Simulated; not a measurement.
**Equilibrium volume of LaSe by functional**

```
La Se
1.0
     0.00000    3.02400    3.02400
     3.02400    0.00000    3.02400
     3.02400    3.02400    0.00000
La Se
1 1
Direct
  0.00000 0.00000 0.00000
  0.50000 0.50000 0.50000
```

The cell is COD entry 1537354, as deposited and not checked against the literature; nothing was relaxed.

No spin–orbit coupling, which matters for the heavy atoms here.

All-electron LAPW, scalar-relativistic.

Sampling and basis: a Γ-centred 7×7×7 k mesh, Fermi–Dirac smearing of 0.02 eV, basis error target 0.25 meV/atom, no spin polarisation.

With PBE, a Birch–Murnaghan fit over five volumes gives V0 = 28.49 Å³/atom, B0 = 68.4 GPa and B0′ = 4.53. At the listed cell (27.65 Å³/atom) the functionals give these pressures:

| functional | P (GPa) |
| --- | --- |
| PBE | 2.17 |
| LDA | -2.64 |
| PBEsol | -0.99 |
| r²SCAN | 2.31 |

Taking the stiffness at this cell, B = B0 + B0′P = 78.2 GPa, to hold for all functionals, estimate each one's zero-pressure volume for this shape.

Murnaghan's form from the cell, V0 = V (1 − B0′P/B)^(−1/B0′), gives LDA 26.80, PBEsol 27.31, r²SCAN 28.54 Å³/atom, against 28.49 for PBE; in length, LDA -2.0 %, PBEsol -1.4 %, r²SCAN +0.1 % from PBE. Each functional's own stiffness differs, by 20 to 30 % at times, and the shifts of volume are uncertain by as much.

A second PBEsol run at V/V(cell) = 1.04 gives -3.59 GPa. Use both PBEsol points to improve its estimate.

The mean modulus over that step is −ΔP/Δln V = 66 GPa. A Murnaghan curve with the same B0′ through both points has B0 = 77 GPa and V0 = 27.29 Å³/atom, which confirms the first estimate of 27.31.

A second r²SCAN run at V/V(cell) = 1.04 gives -0.67 GPa. Use both r²SCAN points to improve its estimate.

The mean modulus over that step is −ΔP/Δln V = 76 GPa. A Murnaghan curve with the same B0′ through both points has B0 = 72 GPa and V0 = 28.49 Å³/atom, which replaces the first estimate of 28.54.

Cost: 10 timed runs behind this (inputs of 2 atoms) took 8 to 47 s of wall time each (median 20 s), on one thread (processor not recorded). Launch command of the longest: `dft run input.yaml --threads 1 --pin off --max-ram 2048MiB --backend cpu --events-out ev --progress --plain --runs-dir out`. The program was a development build.
